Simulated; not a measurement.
# CuPd (Pm-3m) under several functionals

Plane-wave DFT with scalar-relativistic PAW potentials. The same structure was relaxed (cell and atoms, symmetry kept) in separate runs at each level. No spin polarisation.

```tsv
level	cutoff (eV)	k mesh	V (Å³/atom)	a (Å)	B0 (GPa)
LDA	420	14×14×14	12.571	2.930	–
PBE+D3(BJ)	420	14×14×14	13.074	2.968	–
PBE	420	14×14×14	13.701	3.015	–
```

Task: Where does r2SCAN (500 eV, k mesh 14×14×14) fall?

Result: V (Å³/atom) 13.230, a (Å) 2.980, B0 (GPa) 173. Its volume is between those of PBE+D3(BJ) and PBE. The usual order of volumes, LDA < PBE, holds here (12.571, 13.701 Å³/atom). As a rule LDA overbinds; PBE's gradient term for exchange weakens bonds. Adding D3 to PBE changes the volume by -4.6 %; the term is attractive, so it pulls cells in. In metals the pairwise form ignores screening by the conduction electrons and often pulls in too far. r2SCAN lies 3.4 % under PBE in volume.

Run times: 8 of the runs behind this (inputs of 2 atoms) took 10 to 54 s of wall time each (median 15 s), on one thread of Arm Neoverse N1 (where recorded). Some hosts were shared, so the times are rough. The program was a development build.
